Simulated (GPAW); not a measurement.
The system is Au.

```
Au
1.0
     2.90000    0.00000    0.00000
    -1.45000    2.51147    0.00000
     0.00000    0.00000    4.88000
Au
2
Direct
  0.66667 0.33333 0.25000
  0.33333 0.66667 0.75000
```

This isn't the form of Au at room conditions, which is fcc.

```yaml
Program: GPAW 26.7.0
Task: relaxation of cell and atoms
Functional: PBEsol
Dispersion: D4
Potentials_or_basis: PAW data sets generated in the run's folder for this functional
Cutoff: 600 eV
Basis: pw
k_mesh: 9 × 9 × 5
Occupations: fermi-dirac, width 0.05 eV
Spin: no spin polarisation
```

At the start: pressure -7.5 GPa; volume 17.77 Å³/atom.

Task: How do energy, volume and symmetry change on relaxing?

Result: Over 7 steps the energy falls by 20.1 meV/atom and the volume is 16.97 Å³/atom (-4.5 %); space group P6_3/mmc (No. 194, to 0.05 Å).

The path:
```tsv
step	energy change (eV)	largest force (eV/Å)	pressure (GPa)	volume (Å³)
1	0.0000	0.0000	-7.52	35.54
2	-0.0244	0.0000	-4.84	34.91
3	-0.0394	0.0000	0.55	33.84
4	-0.0398	0.0000	0.03	33.94
5	-0.0399	0.0000	-0.13	33.96
6	-0.0402	0.0000	-0.18	33.97
7	-0.0402	0.0000	-0.06	33.95
```

Final structure:
```cif
data_structure
_symmetry_space_group_name_H-M 'P 1'
_symmetry_Int_Tables_number 1
_cell_length_a 2.8652
_cell_length_b 2.8652
_cell_length_c 4.7748
_cell_angle_alpha 90.000
_cell_angle_beta 90.000
_cell_angle_gamma 120.000
_cell_volume 33.95
loop_
_atom_site_label
_atom_site_type_symbol
_atom_site_fract_x
_atom_site_fract_y
_atom_site_fract_z
_atom_site_occupancy
Au1 Au 0.66667 0.33333 0.25000 1
Au2 Au 0.33333 0.66667 0.75000 1
```

Caveat: with this Au data set, volumes or pressures lay over 1.5 % or 2 GPa off other programs in two to four cells of ten; the real-space grid changes only in steps as the cell moves; pairwise dispersion overbinds metals, which lowers pressure and volume.

Timing: the PBEsol+D4 cell relaxation behind this (2 atoms in its input) took 90 s on one thread of Intel Xeon 6975P-C (Granite Rapids). The host was shared with other jobs, which can slow a run.
